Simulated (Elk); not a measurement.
Wanted: the native input for an Elk 11.2.3 (patched build) run.

- Task: single point
- Functional: PBE
- Potentials or basis: APW+lo
- rgkmax: 8
- k mesh: 10 × 10 × 10
- Occupations: fermi-dirac, width 0.05 eV
- Spin: no spin polarisation
- tasks: [0]
- Muffin-tin radii: O 1.8, Li 1.8 bohr
- gmaxvr: 14
- lmaxapw: 9
- lmaxo: 8
- nrmtscf: 1.5
- nempty: 8
- epspot: 1e-06
- epsengy: 1e-05
- maxscl: 120
- tforce: yes

LiO:

```xyz
2
Lattice="2.5381 0.0000 0.0000 0.0000 2.5381 0.0000 0.0000 0.0000 2.5381" Properties=species:S:1:pos:R:3 pbc="T T T"
O     0.0000    0.0000    0.0000
Li    1.2691    1.2691    1.2691
```

The cell comes from a database or a generator and needn't be the stable form of this composition.

One way to write it, as run:

elk.in

```
tasks
  0

xctype
  20

rgkmax
  8.0

gmaxvr
  14.0

lmaxapw
  9

lmaxo
  8

nrmtscf
  1.5

nempty
  8

epspot
  1e-06

epsengy
  1e-05

maxscl
  120

stype
  3

swidth
  0.001837466

tforce
  .true.

sppath
  './'

avec
  4.79635356116 0.00000000000 0.00000000000
  0.00000000000 4.79635356116 0.00000000000
  0.00000000000 0.00000000000 4.79635356116

atoms
  2
  'O.in'
  1
  0.0000000000 0.0000000000 0.0000000000   0.000 0.000 0.000
  'Li.in'
  1
  0.5000000000 0.5000000000 0.5000000000   0.000 0.000 0.000

ngridk
  10 10 10
```

O.in

```
 'O'                                        : spsymb
 'oxygen'                                   : spname
  -8.00000                                  : spzn
   29165.12205                              : spmass
  0.707107E-06    1.8000    30.4661    300    : rminsp, rmt, rmaxsp, nrmt
   4                                        : nstsp
   1   0   1   2.00000  T                   : nsp, lsp, ksp, occsp, spcore
   2   0   1   2.00000  F
   2   1   1   2.00000  F
   2   1   2   2.00000  F
   1                                        : apword
    0.1500   0  F                           : apwe0, apwdm, apwve
   0                                        : nlx
   3                                        : nlorb
   0   2                                    : lorbl, lorbord
    0.1500   0  F                           : lorbe0, lorbdm, lorbve
    0.1500   1  F
   1   2                                    : lorbl, lorbord
    0.1500   0  F                           : lorbe0, lorbdm, lorbve
    0.1500   1  F
   0   2                                    : lorbl, lorbord
    0.1500   0  F                           : lorbe0, lorbdm, lorbve
   -0.8727   0  T
```

Li.in

```
 'Li'                                       : spsymb
 'lithium'                                  : spname
  -3.00000                                  : spzn
   12652.66898                              : spmass
  0.115470E-05    1.8000    55.0825    300    : rminsp, rmt, rmaxsp, nrmt
   2                                        : nstsp
   1   0   1   2.00000  F                   : nsp, lsp, ksp, occsp, spcore
   2   0   1   1.00000  F
   1                                        : apword
    0.1500   0  F                           : apwe0, apwdm, apwve
   0                                        : nlx
   3                                        : nlorb
   0   2                                    : lorbl, lorbord
    0.1500   0  F                           : lorbe0, lorbdm, lorbve
    0.1500   1  F
   1   2                                    : lorbl, lorbord
    0.1500   0  F                           : lorbe0, lorbdm, lorbve
    0.1500   1  F
   0   2                                    : lorbl, lorbord
    0.1500   0  F                           : lorbe0, lorbdm, lorbve
   -1.8784   0  T
```

Potentials or basis: APW+lo.

Launch:

```sh
$ OMP_NUM_THREADS=2 elk
```

Results of the run:

```
Band gap on the k mesh               : none (metal or under the smearing width)
Density of states at the Fermi level : 1.72 states/eV per cell
```

Caveat: an odd number of electrons without spin polarisation forces a metal; a magnetic or distorted state may lie lower.

Wall time 8.6 s on 2 threads of Arm Neoverse V1, with other jobs on the host, peak memory 0.06 GiB.
